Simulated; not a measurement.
Write the native input for the program that does the following.

```
Task                : single point
Functional          : PBE
Potentials or basis : built-in PAW
Cutoff              : 420 eV (not typed: the program's choice for these potentials)
k mesh              : 9 × 9 × 2
Occupations         : fermi-dirac, width 0.05 eV
Spin                : collinear spin, ferromagnetic start
Starting moments    : [1.0, 1.0, 0.0, 0.0, 0.0, 0.0] μB
Fixed moment        : 2 μB
```

Crystal: NiO2.

```xyz
6
Lattice="2.9122 0.0000 0.0000 -1.4561 2.5220 0.0000 0.0000 0.0000 10.5553" Properties=species:S:1:pos:R:3 pbc="T T T"
Ni    0.0000    0.0000    5.2776
Ni    0.0000    0.0000    0.0000
O     0.0000    1.6813    6.2179
O     0.0000    1.6813    9.6150
O     1.4561    0.8407    4.3374
O     1.4561    0.8407    0.9403
```

The cell comes from a database or a generator and needn't be the stable form of this composition.

The input as run:

input.yaml

```yaml
crystal:
  lattice:
    - [2.9121517351, 0.0, 0.0]
    - [-1.4560758676, 2.5219973823, 0.0]
    - [0.0, 0.0, 10.55527]
  atoms:
    - { symbol: Ni, position: [0.0, 0.0, 0.5], spin: 1.0 }
    - { symbol: Ni, position: [0.0, 0.0, 0.0], spin: 1.0 }
    - { symbol: O, position: [0.3333333333, 0.6666666667, 0.589079] }
    - { symbol: O, position: [0.3333333333, 0.6666666667, 0.910921] }
    - { symbol: O, position: [0.6666666667, 0.3333333333, 0.410921] }
    - { symbol: O, position: [0.6666666667, 0.3333333333, 0.089079] }
hamiltonian:
  xc: pbe
  pseudopotentials: { kind: paw }
magnetization:
  spin_polarized: true
  initial_magnetization: 2.0
  spin_locking: { lock_magnetization: hard }
kpoints:
  mp_grid: { grid: [9, 9, 2] }
scf:
  occupations: { method: fermi_dirac, width: 0.05 }
  lower_state_search: "off"
output:
  forces: true
  stress: true
  eigenvalues: true
```

Potentials or basis: built-in PAW.

The run is started by

```bash
$ dft run input.yaml --threads 2 --pin off --max-ram 5632MiB --backend cpu --events-out ev --progress --plain --runs-dir out
```

Results of the run:

| Property | Result |
| --- | --- |
| Pressure | -5.6 GPa |
| Largest force | 0.588 eV/Å |
| Net moment | 2.00 μB per cell |
| Absolute moment | 2.02 μB per cell |
| Site moments | Ni +0.56; O +0.19 μB |

Caveat: the pressure holds a Pulay correction of +0.7 GPa for the finite cutoff; the total moment is fixed, so each spin has its own Fermi level; the thresholds are loose for stress.

Wall time 4.8 s on 2 threads of Intel(R) Xeon(R) Platinum 8488C (Sapphire Rapids) (shared host), peak memory 0.46 GiB.
